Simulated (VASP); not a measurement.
A run of VASP 6.6.1 is set up as follows.

The input INCAR:

```
SYSTEM = BaSn5
PREC = Accurate ; ENCUT = 600
EDIFF = 1E-6 ; ISMEAR = 1
SIGMA = 0.1 ; LREAL = .FALSE.
LASPH = .TRUE. ; NELM = 80
ALGO = Normal ; ISIF = 3
LWAVE = .FALSE. ; LCHARG = .FALSE.
GGA = PS ; IBRION = 2
NSW = 90 ; EDIFFG = -0.01
KPAR = 4
```

File KPOINTS:

```
Automatic mesh
0
G
  9 9 5
  0 0 0
```

File POSCAR:

```
BaSn5
1.0
    5.3873463238      0.0000000000      0.0000000000
   -2.6936731619      4.6655787754      0.0000000000
    0.0000000000      0.0000000000      7.3130572600
Ba Sn
1 5
Direct
    0.0000000000      0.0000000000      0.5000000000
    0.6666666700      0.3333333300      0.7959949600
    0.0000000000      0.0000000000      0.0000000000
    0.6666666700      0.3333333300      0.2040050400
    0.3333333300      0.6666666700      0.2040050400
    0.3333333300      0.6666666700      0.7959949600
```

Potentials or basis: VASP PAW PBE potentials, release 64 (Ba_sv, Sn_d).

The run is started by

```bash
$ cat potpaw_PBE.64/Ba_sv/POTCAR potpaw_PBE.64/Sn_d/POTCAR > POTCAR
$ mpirun -np 4 vasp_std > vasp.out
```

Task: Predict the band gap on the k mesh.

Result: None (metal or under the smearing width).

Task: Estimate the relaxed cell.

Result: a = 5.348 Å, b = 5.348 Å, c = 7.067 Å, α = 90.00°, β = 90.00°, γ = 120.00°.

Step by step:
```tsv
step	energy change (eV)	largest force (eV/Å)	pressure (GPa)	volume (Å³)
1	0.0000	0.0553	-1.74	183.81
2	-0.0419	0.1943	0.44	175.08
3	-0.0440	0.1448	0.03	176.57
4	-0.0486	0.1266	0.02	176.25
5	-0.0570	0.0718	0.02	175.29
6	-0.0464	0.0380	0.12	173.32
7	-0.0578	0.0533	0.05	174.87
8	-0.0581	0.0377	-0.12	175.15
9	-0.0586	0.0030	-0.03	175.02
```

Caveat: the PAW data sets were made with another functional, which shifts forces and pressure a little. Spin-orbit coupling is left out, which matters for the levels of Ba.

The PBEsol cell relaxation behind this (6 atoms in its input) took 6.6 min of wall time on 4 MPI ranks of Intel Xeon 6975P-C (Granite Rapids). The host was shared with other jobs.
